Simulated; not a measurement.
Space group P2_1/c (No. 14). a = 5.190 Å, b = 5.242 Å, c = 5.378 Å, α = 90.00°, β = 99.68°, γ = 90.00°
```csv
atom,site,symmetry,x,y,z
Zr,4e,1,0.2758,0.0438,0.2100
O,4e,1,0.4510,0.7567,0.4756
O,4e,1,0.0650,0.3263,0.3500
```

Equation of state of this ZrO2 structure (not necessarily the ground state), with shape and atoms relaxed at each volume where symmetry leaves them free. All numbers below come from DFT PBE, scalar-relativistic, plane waves, PAW.

Settings: cutoff 420 eV, Γ-centred mesh 6×6×6 on the computed 12-atom cell, Gaussian smearing of 0.02 eV; no spin polarisation.

| V (Å³/atom) | E − E(largest V) (meV/atom) | P (GPa) | gap on mesh (eV) |
| --- | --- | --- | --- |
| 10.577 | 59.09 | 20.38 | 4.31 |
| 10.937 | 19.69 | 14.75 | 4.23 |
| 11.298 | -7.68 | 9.69 | 3.95 |
| 11.658 | -24.31 | 5.23 | 3.66 |
| 12.019 | -30.30 | 0.01 | 3.65 |
| 12.379 | -24.37 | -5.11 | 3.69 |
| 12.740 | -8.57 | -8.52 | 3.80 |
| 13.221 | 0.00 | 0.48 | 4.26 |

**Question.** Does one Birch–Murnaghan curve describe these points?

**Answer.** Not well: the fit leaves 2.95 meV/atom rms, which suggests a change of structure or state along the series.

The gaps are read on the mesh, which can miss the band edges, so they can be too wide.

Wall time of the runs with 12 atoms in the input, where recorded: PBE fixed-volume relaxation (2 runs), 2.7 min each on 4 threads of AMD EPYC (Zen 3); PBE cell relaxation, 7.5 min on 2 threads of AMD EPYC 7571. The times give a sense of scale, and aren't a controlled comparison. The hosts were shared, and the program was a development build.
